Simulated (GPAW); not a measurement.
Crystal: Mo.

```
CELL_PARAMETERS angstrom
-1.58381 1.58381 1.58381
1.58381 -1.58381 1.58381
1.58381 1.58381 -1.58381
ATOMIC_POSITIONS crystal
Mo 0.00000 0.00000 0.00000
```

| Item | Value |
| --- | --- |
| Program | GPAW 26.7.0 |
| Task | relaxation of cell and atoms |
| Functional | RPBE |
| Dispersion | D3(BJ) |
| Potentials or basis | the program's PAW data sets (release 1.2.1) made for this functional |
| Cutoff | 600 eV |
| Basis | pw |
| k mesh | 12 × 12 × 12 |
| Occupations | fermi-dirac, width 0.05 eV |
| Spin | no spin polarisation |

At the start: pressure -44.0 GPa; volume 15.89 Å³/atom.

Where does the relaxation end?

Over 4 steps the energy falls by 361.3 meV/atom and the volume is 13.58 Å³/atom (-14.6 %); space group Im-3m (No. 229, to 0.05 Å).

The path:
```
step  energy change (eV)  largest force (eV/Å)  pressure (GPa)  volume (Å³)
   1              0.0000                0.0000          -44.02        15.89
   2             -0.3465                0.0000           11.79        13.18
   3             -0.3611                0.0000           -1.63        13.64
   4             -0.3613                0.0000           -0.03        13.58
```

Final structure:
```yaml
crystal:
  lattice:
    - [-1.50287, 1.50287, 1.50287]
    - [1.50287, -1.50287, 1.50287]
    - [1.50287, 1.50287, -1.50287]
  atoms:
    - { symbol: Mo, position: [0.00000, 0.00000, 0.00000] }
```

Caveat: the real-space grid changes only in steps as the cell moves; pairwise dispersion overbinds metals, which lowers pressure and volume.

Cost: the RPBE+D3(BJ) cell relaxation behind this needed 26 s (wall time) on one thread of Intel Xeon Platinum 8488C (Sapphire Rapids). The host was shared with other jobs, which can slow a run.
